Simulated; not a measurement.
What DFT gives for LaRu$_{2}$

```
CELL_PARAMETERS angstrom
0.00000 3.89551 3.89551
3.89551 0.00000 3.89551
3.89551 3.89551 0.00000
ATOMIC_POSITIONS crystal
Ru 0.62500 0.62500 0.62500
Ru 0.12500 0.62500 0.62500
Ru 0.62500 0.62500 0.12500
Ru 0.62500 0.12500 0.62500
La 0.00000 0.00000 0.00000
La 0.25000 0.25000 0.25000
```

Single point with PBE, spin-orbit coupling. Cutoff 420 eV, PAW datasets, 5×5×5 Γ-centred k mesh, gaussian filling (width 0.0422 eV).

The state carries no moments; the state need not be the lowest.

(1) Is there a gap?

(2) Is it stable against the elements?

(3) Give the Bader charges.

(4) Is the cell too large or too small?

Origin: a database entry at a rescaled volume. Caveats: the SCF threshold is loose for a stress; f levels without a U or exact exchange are poorly placed.

Answers

(1) It is a metal, with about 9.2 states/eV a cell as the mean within 0.25 eV of the Fermi level, mostly Ru d (87 %).

(2) -0.09 eV an atom against the elements' usual phases (free molecules for gases, crystals otherwise, with no correction for O₂ or N₂), so it is bound against them; other compounds may still compete. Relaxing would lower it.

(3) Bader charges in e: La +1.25, Ru -0.63. In the mean La gives up most and Ru takes most.

(4) The pressure is -4.1 GPa (compression positive), so with the atoms held at these fractions the cell would first shrink.

Timing: the run behind this (6 atoms in its input) needed 2.5 min of wall time on 2 threads (processor not recorded). The command was `dft run input.yaml --threads 2 --pin off --max-ram 5120MiB --backend cpu --events-out ev --progress --plain --runs-dir out`. The program was a development build.
